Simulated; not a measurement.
Wanted: the native input for a run.

| Property | Result |
| --- | --- |
| Task | band structure |
| Functional | LDA |
| Potentials or basis | all-electron LAPW, scalar-relativistic |
| Cutoff | 192 eV (chosen from the basis error) |
| Basis error allowed | 0.001 eV/atom |
| k mesh | 7 × 7 × 7 |
| Occupations | fermi-dirac, width 0.05 eV |
| Spin | no spin polarisation |

The system is SnS.

```
Sn S
1.0
     0.00000    3.26514    3.26514
     3.26514    0.00000    3.26514
     3.26514    3.26514    0.00000
Sn S
1 1
Direct
  0.00000 0.00000 0.00000
  0.25000 0.25000 0.25000
```

Measurements of this composition are mostly on another form, of space group No. 62.

These files were run (other wordings do the same):

input.yaml

```yaml
crystal:
  lattice:
    - [0.0, 3.265142, 3.265142]
    - [3.265142, 0.0, 3.265142]
    - [3.265142, 3.265142, 0.0]
  atoms:
    - { symbol: Sn, position: [0.0, 0.0, 0.0] }
    - { symbol: S, position: [0.25, 0.25, 0.25] }
kpoints:
  mp_grid: { grid: [7, 7, 7] }
  band_path:
    path:
      - [0.0, 0.0, 0.0]
      - [0.5, 0.0, 0.5]
      - [0.5, 0.25, 0.75]
      - [0.375, 0.375, 0.75]
      - [0.0, 0.0, 0.0]
      - [0.5, 0.5, 0.5]
      - [0.625, 0.25, 0.625]
      - [0.5, 0.25, 0.75]
    npoints: 12
scf:
  occupations: { method: fermi_dirac, width: 0.05 }
hamiltonian:
  xc: lda
  pseudopotentials: { kind: all_electron, lapw: { basis_error: 0.001 } }
output:
  forces: true
  stress: true
  eigenvalues: true
```

Potentials or basis: all-electron LAPW, scalar-relativistic.

Command:

```sh
$ dft run input.yaml --threads 1 --pin off --max-ram 3072MiB --backend cpu --events-out ev --progress --plain --runs-dir out
```

It gave:

```yaml
Pressure: -2.9 GPa
Band_gap_on_the_k_mesh: 0.28 eV, indirect (least direct gap 0.70 eV)
Band_gap_along_the_path: 0.05 eV, indirect (least direct gap 0.64 eV)
```

Caveat: spin-orbit coupling is left out, which moves the levels of the heavy elements; the mesh misses the band edges, which the band path finds closer together.

It took 58 s on 1 thread of Intel(R) Xeon(R) Processor @ 2.50GHz (Skylake/Cascade Lake), on a shared host, peak memory 0.27 GiB.
